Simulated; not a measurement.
## SnS under changes of volume

One of the cells (24.863 Å³/atom); the others are scaled copies at fixed shape and fractional positions:

```
Sn S
1.0
     2.07400   -5.74000    0.00000
     2.07400    5.74000    0.00000
     0.00000    0.00000    4.17700
Sn S
2 2
Direct
  0.12000 0.88000 0.75000
  0.88000 0.12000 0.25000
  0.34900 0.65100 0.75000
  0.65100 0.34900 0.25000
```

Measurements of this composition are mostly on another form, of space group No. 62.

| Property | Result |
| --- | --- |
| Program | unnamed code |
| Functional | LDA |
| Potentials or basis | all-electron LAPW, scalar-relativistic |
| Cutoff | 207 eV (chosen from the basis error) |
| Basis error allowed | 0.002 eV/atom |
| k mesh | 7 × 7 × 7 |
| Occupations | fermi-dirac, width 0.05 eV |
| Spin | no spin polarisation |

```tsv
volume (Å³/atom)	energy over the lowest point (meV/atom)	pressure (GPa)	gap on the mesh (eV)	largest force (eV/Å)
23.371	0.00	-2.6	0.59	0.241
23.869	9.93	-3.8	0.67	0.358
24.366	23.28	-4.8	0.74	0.467
24.863	39.67	-5.7	0.81	0.569
25.360	?	?	?	?
25.858	80.26	-7.3	0.93	0.752
26.355	103.88	-7.9	0.97	0.835
```

Question: What does the run at 25.360 Å³/atom give?

Answer: Energy over the lowest point 58.77 meV/atom; pressure -6.6 GPa; gap on the mesh 0.87 eV; largest force 0.664 eV/Å.

Worked out: A Birch-Murnaghan fit of order 3 (a polynomial in V^(-2/3)) to the other rows has no minimum within the range. It gives 58.74 meV/atom at 25.360 Å³/atom, against the run's 58.77, and -dE/dV = -6.6 GPa, against -6.6. A parabola through the other rows of the gap, of slope 2.92 eV per unit of ln V there, gives 0.87 eV, against the run's 0.87.

Energies are extrapolated to zero smearing.

Caveats: spin-orbit coupling is left out, which moves the levels of the heavy elements; an odd mesh through Γ misses points on the zone boundary, where band edges often lie; the cell was measured hot, at 905 K.

Run times: 7 timed runs behind this (LDA single point; inputs of 4 atoms) took 21 to 32 s of wall time each (median 25 s), on 2 threads of AMD EPYC 7R43 (Zen 3). Launch command: `dft run input.yaml --threads 2 --pin off --max-ram 6144MiB --backend cpu --events-out ev --progress --plain --runs-dir out`. The hosts were shared, so the times are rough. The program was a development build.
